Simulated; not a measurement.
**LaN across functionals**

```xyz
2
Lattice="0.0000 2.6503 2.6503 2.6503 0.0000 2.6503 2.6503 2.6503 0.0000" Properties=species:S:1:pos:R:3 pbc="T T T"
La    0.0000    0.0000    0.0000
N     2.6503    2.6503    2.6503
```

Atom numbers follow the list: La1, N2.

The conventional cell has a = 5.301 Å, b = 5.301 Å, c = 5.301 Å, α = 90.00°, β = 90.00°, γ = 90.00°. La (atom 1) has 6 N at 2.65 Å as nearest neighbours. N (atom 2) has 6 La at 2.65 Å as nearest neighbours.

The cell is the one relaxed in the Materials Project (mp-256), not relaxed further here; entries there can be hypothetical.

No spin–orbit coupling, which matters for the heavy atoms here.

One fixed cell is solved with several functionals by PAW (frozen-core files), scalar-relativistically. A positive pressure means that the functional wants a larger cell.

The PAW files were made with PBE; their cores are remade for each functional.

Numerical set-up: a Γ-centred 12×12×12 k mesh, Fermi–Dirac smearing of 0.05 eV, cutoff 500 eV, no spin polarisation; the PAW files were made with PBE, and the program remakes their frozen cores for this functional.

Cutoffs: r²SCAN 500 eV, LDA 420 eV, PBEsol 420 eV, PBE 420 eV.

Gaps under 0.4 eV may close at points that the mesh misses.

```tsv
setting	P (GPa)	gap over the k mesh and a high-symmetry path (eV)	lowest level at Γ above −25 eV, from the valence-band top or, without a gap, the Fermi level (eV)
r²SCAN	0.32	0.19	-14.90
LDA	-6.07	none	-14.20
PBEsol	-3.47	none	-14.21
PBE	0.67	none	-14.31
```

Cost: 4 timed runs behind this (inputs of 2 atoms) needed 4.4 to 16 s of wall time each, on one thread (processor not recorded). Launch command of the longest: `dft run input.yaml --threads 1 --pin off --max-ram 2048MiB --backend cpu --events-out ev --progress --plain --runs-dir out`. The program was a development build.
